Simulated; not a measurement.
The system is Cu2O (Cuprite).

```
CELL_PARAMETERS angstrom
4.26000 0.00000 0.00000
0.00000 4.26000 0.00000
0.00000 0.00000 4.26000
ATOMIC_POSITIONS crystal
Cu 0.75000 0.25000 0.75000
Cu 0.75000 0.75000 0.25000
Cu 0.25000 0.75000 0.75000
Cu 0.25000 0.25000 0.25000
O 0.50000 0.50000 0.50000
O 0.00000 0.00000 0.00000
```

| Property | Result |
| --- | --- |
| Program | unnamed code |
| Task | relaxation of cell and atoms |
| Functional | PBE |
| Potentials or basis | built-in PAW |
| Cutoff | 420 eV (not typed: the program's choice for these potentials) |
| k mesh | 6 × 6 × 6 |
| Occupations | fermi-dirac, width 0.05 eV |
| Spin | no spin polarisation |

At the start: volume 12.88 Å³/atom.

Task: Where does the relaxation end?

Result: It ends after 7 steps and the volume is 13.24 Å³/atom (+2.7 %); space group Pn-3m (No. 224, to 0.05 Å).

Step by step:
| step | energy change (eV) | largest force (eV/Å) | volume (Å³) |
| --- | --- | --- | --- |
| 1 | 0.0000 | 0.0000 | 77.31 |
| 2 | -0.0121 | 0.0000 | 78.26 |
| 3 | -0.0152 | 0.0000 | 79.31 |
| 4 | -0.0151 | 0.0000 | 79.35 |
| 5 | -0.0207 | 0.0000 | 79.35 |
| 6 | -0.0206 | 0.0000 | 79.42 |
| 7 | -0.0207 | 0.0000 | 79.42 |

Final structure:
```
Cu O
1.0
     4.29847    0.00000    0.00000
     0.00000    4.29847    0.00000
     0.00000    0.00000    4.29847
Cu O
4 2
Direct
  0.75000 0.25000 0.75000
  0.75000 0.75000 0.25000
  0.25000 0.75000 0.75000
  0.25000 0.25000 0.25000
  0.50000 0.50000 0.50000
  0.00000 0.00000 0.00000
```

Caveat: the plane-wave basis is chosen anew once the cell has moved, so the energies of steps on either side of that aren't comparable; the pressure holds a Pulay correction of +0.4 GPa for the finite cutoff; the run has no spin polarisation.

Run time: the PBE cell relaxation behind this (6 atoms in its input) needed 15 s of wall time on 2 threads of Arm Neoverse V1, with a peak memory of 0.39 GiB. Launch command: `dft run input.yaml --threads 2 --pin off --max-ram 5120MiB --backend cpu --events-out ev --progress --plain --runs-dir out`. The host was shared with other jobs. The program was a development build.
